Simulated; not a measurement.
Cs under changes of volume

One of the cells (122.477 Å³/atom); the others are scaled copies at fixed shape and fractional positions:

```
CELL_PARAMETERS angstrom
-3.12847 3.12847 3.12847
3.12847 -3.12847 3.12847
3.12847 3.12847 -3.12847
ATOMIC_POSITIONS crystal
Cs 0.00000 0.00000 0.00000
```

| Property | Result |
| --- | --- |
| Program | unnamed code |
| Functional | r2SCAN |
| Potentials or basis | all-electron LAPW, scalar-relativistic |
| Cutoff | 42 eV (chosen from the basis error) |
| Basis error allowed | 0.001 eV/atom |
| k mesh | 6 × 6 × 6 |
| Occupations | fermi-dirac, width 0.05 eV |
| Spin | no spin polarisation |

```csv
volume (Å³/atom),energy over the lowest point (meV/atom),pressure (GPa)
115.128,4.37,0.2
117.578,2.29,0.1
120.027,0.89,0.1
122.477,0.14,0.0
124.926,0.00,0.0
127.376,?,?
129.825,1.27,-0.1
```

Q: What does the run at 127.376 Å³/atom give?

A: Energy over the lowest point 0.38 meV/atom; pressure 0.0 GPa.

Worked out: A Birch-Murnaghan fit of order 3 (a polynomial in V^(-2/3)) to the other rows has its minimum at 124.37 Å³/atom with B0 = V·E''(V) = 1.8 GPa and B' = 3.3. It gives 0.38 meV/atom at 127.376 Å³/atom, against the run's 0.38, and -dE/dV = 0.0 GPa, against 0.0.

Energies are extrapolated to zero smearing.

Timing: 7 timed runs behind this (r2SCAN single point) took 1.8 to 2.1 s of wall time each (median 1.9 s), on one thread of Arm Neoverse V1. Launch command: `dft run input.yaml --threads 1 --pin off --max-ram 3072MiB --backend cpu --events-out ev --progress --plain --runs-dir out`. The hosts were shared, so the times are rough. The program was a development build.
